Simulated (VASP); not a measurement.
Wanted: the native input for a VASP 6.6.1 run.

| Item | Value |
| --- | --- |
| Task | single point |
| Functional | PBE |
| Dispersion | D3(BJ) |
| Potentials or basis | VASP PAW PBE potentials, release 64 (H, Br) |
| Cutoff | 520 eV |
| k mesh | 6 × 6 × 4 |
| Occupations | gaussian, width 0.05 eV |
| Spin | no spin polarisation |
| Dipole correction | no |
| Further INCAR settings | ALGO = Normal; EDIFF = 1e-06; NBANDS = 16 |

The structure of HBr lies in POSCAR:

```
HBr
1.0
    3.0600000000     -2.7200000000      0.0000000000
    3.0600000000      2.7200000000      0.0000000000
    0.0000000000      0.0000000000      5.6140000000
H Br
2 2
Direct
    0.9238207715      0.0950468843      0.8312841159
    0.0738207715      0.9450468843      0.3312841159
    0.7500000000      0.2500000000      0.0000000000
    0.2500000000      0.7500000000      0.5000000000
```

The cell isn't the ideal one: all H atoms moved +0.100 Å, as atom 1 along Cartesian [1 1 1].

These files were run (other wordings do the same):

INCAR

```
SYSTEM = HBr
PREC = Accurate
ENCUT = 520
EDIFF = 1E-6
ISMEAR = 0
SIGMA = 0.05
LREAL = .FALSE.
LASPH = .TRUE.
NELM = 100
ALGO = Normal
ISIF = 2
LWAVE = .FALSE.
LCHARG = .FALSE.
GGA = PE
IVDW = 12
NBANDS = 16
```

KPOINTS

```
regular mesh
0
G
  6 6 4
  0 0 0
```

Potentials or basis: VASP PAW PBE potentials, release 64 (H, Br).

The run is started by

```bash
$ cat potpaw_PBE.64/H/POTCAR potpaw_PBE.64/Br/POTCAR > POTCAR
$ mpirun -np 1 vasp_std > vasp.out
```

Results of the run:

```json
{
  "Pressure": "4.7 GPa",
  "Largest force": "4.591 eV/Å",
  "Band gap on the k mesh": "4.87 eV, direct",
  "Dispersion energy per atom": "-0.106 eV"
}
```

Caveat: forces of over 1 eV/Å show positions far from the minimum, so gaps and moduli don't describe the material at rest.

Wall time 35 s on 1 thread of Intel(R) Xeon(R) 6975P-C (Granite Rapids) (shared host), peak memory 0.25 GiB.
